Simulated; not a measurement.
## CSO: the effect of functional

The system is CSO.

```
S O C
1.0
     2.60072   -3.62786    0.00000
     2.60072    3.62786    0.00000
    -0.93099    0.00000    4.14162
S O C
1 1 1
Direct
  0.31168 0.31168 0.99850
  0.78374 0.78374 0.43643
  0.58039 0.58039 0.24835
```

The cell comes from a database or a generator and needn't be the stable form of this composition.

Alike in all runs:

| Property | Result |
| --- | --- |
| Program | unnamed code |
| Task | band structure |
| Potentials or basis | built-in PAW |
| Cutoff | 420 eV (not typed: the program's choice for these potentials) |
| k mesh | 7 × 7 × 7 |
| Occupations | fermi-dirac, width 0.05 eV |
| Spin | no spin polarisation |

```tsv
functional	gap on the mesh (eV)	pressure (GPa)	largest force (eV/Å)
LDA	?	?	?
PBE	4.92	0.1	0.99
PBEsol	4.90	-0.6	1.08
```

Task: What does the run with functional LDA give?

Result: gap on the mesh 4.78 eV; pressure -2.2 GPa; largest force 1.48 eV/Å.

Caveats: the PAW data sets come from PBE, with cores solved anew for the run's functional, which leaves a small shift of forces and pressure (some runs); forces of over 1 eV/Å show positions far from the minimum, so gaps and moduli don't describe the material at rest (some runs).

Wall times with 3 atoms in the input: LDA band structure, 15 s on one thread of Intel Xeon at 2.3 GHz; PBE band structure, 21 s on 2 threads of Arm Neoverse N1; PBEsol band structure, 21 s on 2 threads of Arm Neoverse N1. The times give a sense of scale, and aren't a controlled comparison. The hosts were shared, so the times are rough. The program was a development build.
